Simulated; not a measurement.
**Al3Cu: pulling the crystal apart**

The task, for Al3Cu: open the crystal across a (1 0 0) plane.

Computed with an electronic-structure code (DFT PBEsol, scalar-relativistic, plane waves, PAW, unless a step's input says otherwise).

2 further runs of the same task are left out: 2 set aside as unsound or not needed. Runs told in other sessions of the task aren't counted.

## Step 1: Starting point

Symmetry: P4/mmm, No. 123, tetragonal system. The conventional cell has a = 2.780 Å, b = 2.780 Å, c = 7.603 Å, α = 90.00°, β = 90.00°, γ = 90.00°. Around Al (site symmetry 4/mmm) lie 12 Al at 2.78 to 2.89 Å. Around Al (site symmetry 4mm) lie 4 Cu at 2.58 Å and 8 Al at 2.78 to 2.89 Å. Around Cu (site symmetry 4/mmm) lie 8 Al at 2.58 Å and 4 Cu at 2.78 Å.

Structure file:

```
Al Cu
1.0
     0.00000   -2.77968    0.00000
     0.00000    0.00000   -7.60296
     8.33905    0.00000    0.00000
Al Cu
9 3
Direct
  0.00000 0.50000 0.33333
  0.00000 0.50000 0.66667
  0.00000 0.50000 0.00000
  0.50000 0.77931 0.16667
  0.50000 0.77931 0.50000
  0.50000 0.77931 0.83333
  0.50000 0.22069 0.16667
  0.50000 0.22069 0.50000
  0.50000 0.22069 0.83333
  0.00000 0.00000 0.33333
  0.00000 0.00000 0.66667
  0.00000 0.00000 0.00000
```

It goes back to an entry of the Materials Project, which need not be the stable form.

It is built from the cell relaxed beforehand with the same method (14.69 Å³/atom).

## Step 2: The reference: the undisturbed cell on the scan's mesh

input.yaml

```yaml
crystal:
  lattice:
    - [0.0, -2.7796830107, 0.0]
    - [0.0, 0.0, -7.6029571233]
    - [8.3390490321, 0.0, 0.0]
  atoms:
    - { symbol: Al, position: [1.0, 0.5, 0.3333333333] }
    - { symbol: Al, position: [1.0, 0.5, 0.6666666667] }
    - { symbol: Al, position: [1.0, 0.5, 0.0] }
    - { symbol: Al, position: [0.5, 0.779311579, 0.1666666667] }
    - { symbol: Al, position: [0.5, 0.779311579, 0.5] }
    - { symbol: Al, position: [0.5, 0.779311579, 0.8333333333] }
    - { symbol: Al, position: [0.5, 0.220688421, 0.1666666667] }
    - { symbol: Al, position: [0.5, 0.220688421, 0.5] }
    - { symbol: Al, position: [0.5, 0.220688421, 0.8333333333] }
    - { symbol: Cu, position: [0.0, 0.0, 0.3333333333] }
    - { symbol: Cu, position: [0.0, 0.0, 0.6666666667] }
    - { symbol: Cu, position: [0.0, 0.0, 0.0] }
basis:
  ecutwfc: 420
kpoints:
  mp_grid: { grid: [17, 6, 6] }
hamiltonian:
  xc: pbesol
scf:
  occupations: { method: gaussian, width: 0.15 }
output:
  forces: true
  stress: true
  eigenvalues: true
```

Command:

```
$ dft run input.yaml --threads 2 --pin off --max-ram 5120MiB --backend cpu --events-out ev --progress --plain --runs-dir out
```

What it wrote (excerpt; [...] marks lines left out):

```text
Warning: RAYON_NUM_THREADS=2 ignored (pool sized by the plan → 2); use --threads N
[...]
Pseudopotentials: kind: paw
Pseudopotential: Al, paw, valence charge 3, recommended cutoff 420 eV (normal), Al.paw
Pseudopotential: Cu, paw, valence charge 19, recommended cutoff 420 eV (normal), Cu.paw
Functional definition: PBEsol
[...]
Crystal: 12 atoms, lattice volume = 176.236 Å³
Basis set: ecut = 420 eV, 3467 PW (Γ), exchange–correlation on 40×108×120 points (8 copies of the dense FFT grid, shifted against one another)
Bands: 54, of which v1, the nominal top of the filled ones, is band 42 counted from 1 (41 counted from 0)
Symmetry: 24 space group operations
Space group: P4/mmm (ITA 123), of the structure as read, at distance tolerance 5.6e-5 Å
k-points: 144 of 612
[...]
SCF iter   1: F=—  HF=-24488.465423 eV  |F-HF|=—  |Δ(HF+E_count)|=         —  Δρ=8.71e-3  dr2=7.77e-2  ethr=1.77e-3  ⟨swp⟩=7.8  Hψ=33787  notcnv=0  defer=13
[...]
SCF iter   7: F=-24488.447874 eV  HF=-24488.447874 eV  |F-HF|=2.47e-8  |Δ(HF+E_count)|=   1.28e-7  Δρ=3.17e-6  dr2=2.88e-8  ethr=1.19e-10  ⟨swp⟩=9.8  Hψ=33481  notcnv=0
[...]
SCF converged after 7 iterations
Free energy (F): -24488.447874 eV
[...]
E sigma→0 (E₀):  -24488.429166 eV
Entropy (-TS):   -0.037416 eV (-3.118 meV/atom)
Fermi energy:    10.201756 eV
[...]
--- Forces (eV/Å), atoms counted from 1 ---
  atom   1  Al     0.00000000     0.00000000     0.00000000
  atom   2  Al    -0.00000000     0.00000000    -0.00000000
  atom   3  Al     0.00000000     0.00000000     0.00000000
  atom   4  Al    -0.00000000    -0.00000000     0.05135453
  atom   5  Al    -0.00000000    -0.00000000     0.05135453
  atom   6  Al    -0.00000000     0.00000000     0.05135453
  atom   7  Al     0.00000000     0.00000000    -0.05135453
  atom   8  Al     0.00000000     0.00000000    -0.05135453
[...]
--- Stress (GPa, compression-positive) ---
        0.601813      -0.000000       0.000000
       -0.000000      -0.306902      -0.000000
        0.000000      -0.000000      -0.280083
  P = ⅓ Tr σ = 0.0049 GPa (0.049 kbar)
--- Band table (eV; the first three rows and the last of 144) ---
[...]
```

It took 42 s on 2 threads of Arm Neoverse V2, shared host; peak memory 1.1 GiB.

The cell is repeated 3 times, 12 atoms in all. Reference values: F = -24488.4479 eV; pressure 0.00 GPa; largest force 0.051 eV/Å; gap on the mesh none (metal).

## Step 3: Next: pulling the crystal apart

The cut lies on the cell's a–b face, a (1 0 0) plane of area 21.13 Å², between layers 1.39 Å apart (Al, Cu below, Al above); the cell is 8.3 Å thick. Vector c is lengthened by d along the normal with the atoms' Cartesian places fixed: one unrelaxed cut per cell.

## Step 4: At d = 1.00 Å

input.yaml

```yaml
crystal:
  lattice:
    - [0.0, -2.7796830107, 0.0]
    - [0.0, 0.0, -7.6029571233]
    - [9.3390490321, 0.0, 0.0]
  atoms:
    - { symbol: Al, position: [1.0, 0.5, 0.2232157971] }
    - { symbol: Al, position: [1.0, 0.5, 0.5208567026] }
    - { symbol: Al, position: [1.0, 0.5, 0.8184976082] }
    - { symbol: Al, position: [0.5, 0.779311579, 0.0743953443] }
    - { symbol: Al, position: [0.5, 0.779311579, 0.3720362499] }
    - { symbol: Al, position: [0.5, 0.779311579, 0.6696771554] }
    - { symbol: Al, position: [0.5, 0.220688421, 0.0743953443] }
    - { symbol: Al, position: [0.5, 0.220688421, 0.3720362499] }
    - { symbol: Al, position: [0.5, 0.220688421, 0.6696771554] }
    - { symbol: Cu, position: [0.0, 0.0, 0.2232157971] }
    - { symbol: Cu, position: [0.0, 0.0, 0.5208567026] }
    - { symbol: Cu, position: [0.0, 0.0, 0.8184976082] }
basis:
  ecutwfc: 420
kpoints:
  mp_grid: { grid: [17, 6, 6] }
hamiltonian:
  xc: pbesol
scf:
  occupations: { method: gaussian, width: 0.15 }
output:
  forces: true
  stress: true
  eigenvalues: true
```

Command:

```
$ dft run input.yaml --threads 2 --pin off --max-ram 5120MiB --backend cpu --events-out ev --progress --plain --runs-dir out
```

What it wrote (excerpt; [...] marks lines left out):

```text
Warning: RAYON_NUM_THREADS=2 ignored (pool sized by the plan → 2); use --threads N
[...]
[... 4 set-up lines as earlier in the session ...]
[...]
Crystal: 12 atoms, lattice volume = 197.370 Å³
Basis set: ecut = 420 eV, 3895 PW (Γ), exchange–correlation on 40×108×128 points (8 copies of the dense FFT grid, shifted against one another)
Bands: 54, of which v1, the nominal top of the filled ones, is band 42 counted from 1 (41 counted from 0)
Symmetry: 4 space group operations
Space group: Pmm2 (ITA 25), of the structure as read, at distance tolerance 5.8e-5 Å
k-points: 144 of 612 (time reversal used)
[...]
SCF converged after 8 iterations
Free energy (F): -24486.836433 eV
[...]
E sigma→0 (E₀):  -24486.816320 eV
Entropy (-TS):   -0.040226 eV (-3.352 meV/atom)
Fermi energy:    8.724460 eV
[...]
--- Forces (eV/Å), atoms counted from 1 ---
  atom   1  Al    -0.37080171     0.00000000     0.00000000
  atom   2  Al    -0.07980998     0.00000000     0.00000000
  atom   3  Al     0.51436089    -0.00000000     0.00000000
  atom   4  Al    -0.76761198     0.00000000    -0.08059366
  atom   5  Al     0.08900880    -0.00000000     0.04752006
  atom   6  Al     0.47194811    -0.00000000    -0.09097169
  atom   7  Al    -0.76761198     0.00000000     0.08059366
  atom   8  Al     0.08900880     0.00000000    -0.04752006
[...]
--- Stress (GPa, compression-positive) ---
       -5.045518       0.000000       0.000000
        0.000000      -4.587660       0.000000
        0.000000       0.000000      -3.429770
  P = ⅓ Tr σ = -4.3543 GPa (-43.543 kbar)
--- Band table (eV; the first three rows and the last of 144) ---
[...]
```

Run time: 70 s. Hardware: 2 threads of Arm Neoverse V2, shared host; peak memory 1.2 GiB.

## Step 5: At d = 3.00 Å

input.yaml

```yaml
crystal:
  lattice:
    - [0.0, -2.7796830107, 0.0]
    - [0.0, 0.0, -7.6029571233]
    - [11.3390490321, 0.0, 0.0]
  atoms:
    - { symbol: Al, position: [1.0, 0.5, 0.18384463] }
    - { symbol: Al, position: [1.0, 0.5, 0.4289871462] }
    - { symbol: Al, position: [1.0, 0.5, 0.6741296623] }
    - { symbol: Al, position: [0.5, 0.779311579, 0.0612733719] }
    - { symbol: Al, position: [0.5, 0.779311579, 0.3064158881] }
    - { symbol: Al, position: [0.5, 0.779311579, 0.5515584043] }
    - { symbol: Al, position: [0.5, 0.220688421, 0.0612733719] }
    - { symbol: Al, position: [0.5, 0.220688421, 0.3064158881] }
    - { symbol: Al, position: [0.5, 0.220688421, 0.5515584043] }
    - { symbol: Cu, position: [0.0, 0.0, 0.18384463] }
    - { symbol: Cu, position: [0.0, 0.0, 0.4289871462] }
    - { symbol: Cu, position: [0.0, 0.0, 0.6741296623] }
basis:
  ecutwfc: 420
kpoints:
  mp_grid: { grid: [17, 6, 6] }
hamiltonian:
  xc: pbesol
scf:
  occupations: { method: gaussian, width: 0.15 }
output:
  forces: true
  stress: true
  eigenvalues: true
```

Command:

```
$ dft run input.yaml --threads 2 --pin off --max-ram 5120MiB --backend cpu --events-out ev --progress --plain --runs-dir out
```

What it wrote (excerpt; [...] marks lines left out):

```text
Warning: RAYON_NUM_THREADS=2 ignored (pool sized by the plan → 2); use --threads N
[...]
[... 4 set-up lines as earlier in the session ...]
[...]
Crystal: 12 atoms, lattice volume = 239.637 Å³
Basis set: ecut = 420 eV, 4725 PW (Γ), exchange–correlation on 40×108×160 points (8 copies of the dense FFT grid, shifted against one another)
Bands: 54, of which v1, the nominal top of the filled ones, is band 42 counted from 1 (41 counted from 0)
[... 1 set-up line as earlier in the session ...]
Space group: Pmm2 (ITA 25), of the structure as read, at distance tolerance 6.2e-5 Å
k-points: 144 of 612 (time reversal used)
[...]
SCF converged after 10 iterations
Free energy (F): -24484.945531 eV
[...]
E sigma→0 (E₀):  -24484.916515 eV
Entropy (-TS):   -0.058032 eV (-4.836 meV/atom)
Fermi energy:    6.452240 eV
[...]
--- Forces (eV/Å), atoms counted from 1 ---
  atom   1  Al    -0.34647934    -0.00000000     0.00000000
  atom   2  Al    -0.10336000     0.00000000     0.00000000
  atom   3  Al    -0.17271751     0.00000000     0.00000000
  atom   4  Al     0.06798129    -0.00000000     0.17133304
  atom   5  Al     0.09656298    -0.00000000     0.03364180
  atom   6  Al     0.54492287     0.00000000    -0.26016605
  atom   7  Al     0.06798129     0.00000000    -0.17133304
  atom   8  Al     0.09656298     0.00000000    -0.03364180
[...]
--- Stress (GPa, compression-positive) ---
       -2.414420       0.000000       0.000000
        0.000000      -4.218226      -0.000000
        0.000000      -0.000000      -2.175676
  P = ⅓ Tr σ = -2.9361 GPa (-29.361 kbar)
--- Band table (eV; the first three rows and the last of 144) ---
[...]
```

Run time: 1.7 min. Hardware: 2 threads of Arm Neoverse V2, shared host; peak memory 1.3 GiB.

## Step 6: Point d = 0.50 Å

input.yaml

```yaml
crystal:
  lattice:
    - [0.0, -2.7796830107, 0.0]
    - [0.0, 0.0, -7.6029571233]
    - [8.8390490321, 0.0, 0.0]
  atoms:
    - { symbol: Al, position: [1.0, 0.5, 0.2358424833] }
    - { symbol: Al, position: [1.0, 0.5, 0.5503200929] }
    - { symbol: Al, position: [1.0, 0.5, 0.8647977025] }
    - { symbol: Al, position: [0.5, 0.779311579, 0.0786036785] }
    - { symbol: Al, position: [0.5, 0.779311579, 0.3930812881] }
    - { symbol: Al, position: [0.5, 0.779311579, 0.7075588977] }
    - { symbol: Al, position: [0.5, 0.220688421, 0.0786036785] }
    - { symbol: Al, position: [0.5, 0.220688421, 0.3930812881] }
    - { symbol: Al, position: [0.5, 0.220688421, 0.7075588977] }
    - { symbol: Cu, position: [0.0, 0.0, 0.2358424833] }
    - { symbol: Cu, position: [0.0, 0.0, 0.5503200929] }
    - { symbol: Cu, position: [0.0, 0.0, 0.8647977025] }
basis:
  ecutwfc: 420
kpoints:
  mp_grid: { grid: [17, 6, 6] }
hamiltonian:
  xc: pbesol
scf:
  occupations: { method: gaussian, width: 0.15 }
output:
  forces: true
  stress: true
  eigenvalues: true
```

Command:

```
$ dft run input.yaml --threads 2 --pin off --max-ram 5120MiB --backend cpu --events-out ev --progress --plain --runs-dir out
```

What it wrote (excerpt; [...] marks lines left out):

```text
[...]
SCF converged after 8 iterations
Free energy (F): -24487.789053 eV
[...]
E sigma→0 (E₀):  -24487.768231 eV
Entropy (-TS):   -0.041644 eV (-3.470 meV/atom)
Fermi energy:    9.433301 eV
[...]
--- Forces (eV/Å), atoms counted from 1 ---
  atom   1  Al    -0.40253365     0.00000000     0.00000000
  atom   2  Al    -0.02320605     0.00000000     0.00000000
  atom   3  Al     0.59038311     0.00000000     0.00000000
  atom   4  Al    -0.81346412     0.00000000    -0.10874257
  atom   5  Al     0.03105063     0.00000000     0.03006856
  atom   6  Al     0.43996043     0.00000000    -0.02530785
  atom   7  Al    -0.81346412     0.00000000     0.10874257
  atom   8  Al     0.03105063     0.00000000    -0.03006856
[...]
--- Stress (GPa, compression-positive) ---
       -4.164664       0.000000       0.000000
        0.000000      -3.621808       0.000000
        0.000000       0.000000      -2.783412
  P = ⅓ Tr σ = -3.5233 GPa (-35.233 kbar)
--- Band table (eV; the first three rows and the last of 144) ---
[...]
```

Wall time 78 s (2 threads of Arm Neoverse V2, shared host); peak memory 1.1 GiB.

## Step 7: d = 2.00 Å

input.yaml

```yaml
crystal:
  lattice:
    - [0.0, -2.7796830107, 0.0]
    - [0.0, 0.0, -7.6029571233]
    - [10.3390490321, 0.0, 0.0]
  atoms:
    - { symbol: Al, position: [1.0, 0.5, 0.2016262102] }
    - { symbol: Al, position: [1.0, 0.5, 0.4704790808] }
    - { symbol: Al, position: [1.0, 0.5, 0.7393319513] }
    - { symbol: Al, position: [0.5, 0.779311579, 0.067199775] }
    - { symbol: Al, position: [0.5, 0.779311579, 0.3360526455] }
    - { symbol: Al, position: [0.5, 0.779311579, 0.604905516] }
    - { symbol: Al, position: [0.5, 0.220688421, 0.067199775] }
    - { symbol: Al, position: [0.5, 0.220688421, 0.3360526455] }
    - { symbol: Al, position: [0.5, 0.220688421, 0.604905516] }
    - { symbol: Cu, position: [0.0, 0.0, 0.2016262102] }
    - { symbol: Cu, position: [0.0, 0.0, 0.4704790808] }
    - { symbol: Cu, position: [0.0, 0.0, 0.7393319513] }
basis:
  ecutwfc: 420
kpoints:
  mp_grid: { grid: [17, 6, 6] }
hamiltonian:
  xc: pbesol
scf:
  occupations: { method: gaussian, width: 0.15 }
output:
  forces: true
  stress: true
  eigenvalues: true
```

Command:

```
$ dft run input.yaml --threads 2 --pin off --max-ram 5120MiB --backend cpu --events-out ev --progress --plain --runs-dir out
```

What it wrote (excerpt; [...] marks lines left out):

```text
Warning: RAYON_NUM_THREADS=2 ignored (pool sized by the plan → 2); use --threads N
[...]
[... 4 set-up lines as earlier in the session ...]
[...]
Crystal: 12 atoms, lattice volume = 218.504 Å³
Basis set: ecut = 420 eV, 4291 PW (Γ), exchange–correlation on 40×108×144 points (8 copies of the dense FFT grid, shifted against one another)
Bands: 54, of which v1, the nominal top of the filled ones, is band 42 counted from 1 (41 counted from 0)
[... 1 set-up line as earlier in the session ...]
Space group: Pmm2 (ITA 25), of the structure as read, at distance tolerance 6.0e-5 Å
k-points: 144 of 612 (time reversal used)
[...]
SCF converged after 10 iterations
Free energy (F): -24485.482673 eV
[...]
E sigma→0 (E₀):  -24485.455470 eV
Entropy (-TS):   -0.054407 eV (-4.534 meV/atom)
Fermi energy:    7.453119 eV
[...]
--- Forces (eV/Å), atoms counted from 1 ---
  atom   1  Al    -0.33791642    -0.00000000     0.00000000
  atom   2  Al    -0.10499752     0.00000000     0.00000000
  atom   3  Al     0.11548288     0.00000000    -0.00000000
  atom   4  Al    -0.27132928    -0.00000000     0.09481105
  atom   5  Al     0.11976668    -0.00000000     0.05545287
  atom   6  Al     0.52021018     0.00000000    -0.19057235
  atom   7  Al    -0.27132928    -0.00000000    -0.09481105
  atom   8  Al     0.11976668     0.00000000    -0.05545287
[...]
--- Stress (GPa, compression-positive) ---
       -3.766840       0.000000       0.000000
        0.000000      -4.639932      -0.000000
        0.000000      -0.000000      -2.796287
  P = ⅓ Tr σ = -3.7344 GPa (-37.344 kbar)
--- Band table (eV; the first three rows and the last of 144) ---
[...]
```

Wall time 89 s (2 threads of Arm Neoverse V2, shared host); peak memory 1.3 GiB.

## Step 8: Point d = 6.00 Å

input.yaml

```yaml
crystal:
  lattice:
    - [0.0, -2.7796830107, 0.0]
    - [0.0, 0.0, -7.6029571233]
    - [14.3390490321, 0.0, 0.0]
  atoms:
    - { symbol: Al, position: [1.0, 0.5, 0.1453808596] }
    - { symbol: Al, position: [1.0, 0.5, 0.3392349293] }
    - { symbol: Al, position: [1.0, 0.5, 0.533088999] }
    - { symbol: Al, position: [0.5, 0.779311579, 0.0484538247] }
    - { symbol: Al, position: [0.5, 0.779311579, 0.2423078944] }
    - { symbol: Al, position: [0.5, 0.779311579, 0.4361619642] }
    - { symbol: Al, position: [0.5, 0.220688421, 0.0484538247] }
    - { symbol: Al, position: [0.5, 0.220688421, 0.2423078944] }
    - { symbol: Al, position: [0.5, 0.220688421, 0.4361619642] }
    - { symbol: Cu, position: [0.0, 0.0, 0.1453808596] }
    - { symbol: Cu, position: [0.0, 0.0, 0.3392349293] }
    - { symbol: Cu, position: [0.0, 0.0, 0.533088999] }
basis:
  ecutwfc: 420
kpoints:
  mp_grid: { grid: [17, 6, 6] }
hamiltonian:
  xc: pbesol
scf:
  occupations: { method: gaussian, width: 0.15 }
output:
  forces: true
  stress: true
  eigenvalues: true
```

Command:

```
$ dft run input.yaml --threads 2 --pin off --max-ram 5120MiB --backend cpu --events-out ev --progress --plain --runs-dir out
```

What it wrote (excerpt; [...] marks lines left out):

```text
[...]
SCF converged after 10 iterations
Free energy (F): -24484.773991 eV
[...]
E sigma→0 (E₀):  -24484.745383 eV
Entropy (-TS):   -0.057216 eV (-4.768 meV/atom)
Fermi energy:    4.277164 eV
[...]
--- Forces (eV/Å), atoms counted from 1 ---
  atom   1  Al    -0.35737365     0.00000000     0.00000000
  atom   2  Al    -0.10002955     0.00000000     0.00000000
  atom   3  Al    -0.33531993     0.00000000     0.00000000
  atom   4  Al     0.22386332     0.00000000     0.19060884
  atom   5  Al     0.08045472     0.00000000     0.01835603
  atom   6  Al     0.56413243     0.00000000    -0.29877255
  atom   7  Al     0.22386332     0.00000000    -0.19060884
  atom   8  Al     0.08045472     0.00000000    -0.01835603
[...]
--- Stress (GPa, compression-positive) ---
       -1.394471      -0.000000       0.000000
       -0.000000      -3.278571      -0.000000
        0.000000      -0.000000      -1.551411
  P = ⅓ Tr σ = -2.0748 GPa (-20.748 kbar)
--- Band table (eV; the first three rows and the last of 144) ---
[...]
```

It took 2.3 min on 2 threads of Arm Neoverse V2, shared host; peak memory 1.6 GiB.

## Step 9: The scan collected

All points in order; energies are free energies above the reference cell:

| d (Å) | energy (J/m²) | traction (GPa) |
| --- | --- | --- |
| 0.00 | 0.00 | -0.6 |
| 0.50 | 0.50 | 14.5 |
| 1.00 | 1.22 | 13.8 |
| 2.00 | 2.25 | 6.7 |
| 3.00 | 2.66 | 2.1 |
| 6.00 | 2.79 | 0.0 |

## Step 10: Outcome

| quantity | value |
| --- | --- |
| energy at d = 6.00 Å | 2.79 J/m² |
| largest traction sampled | 14.5 GPa at d = 0.50 Å |

**Reading.** The energy levels off at 2.79 J/m², the work to make two unrelaxed faces. The traction peaks at 14.5 GPa near 0.50 Å, an estimate of the ideal strength of rigid blocks on this coarse sampling.
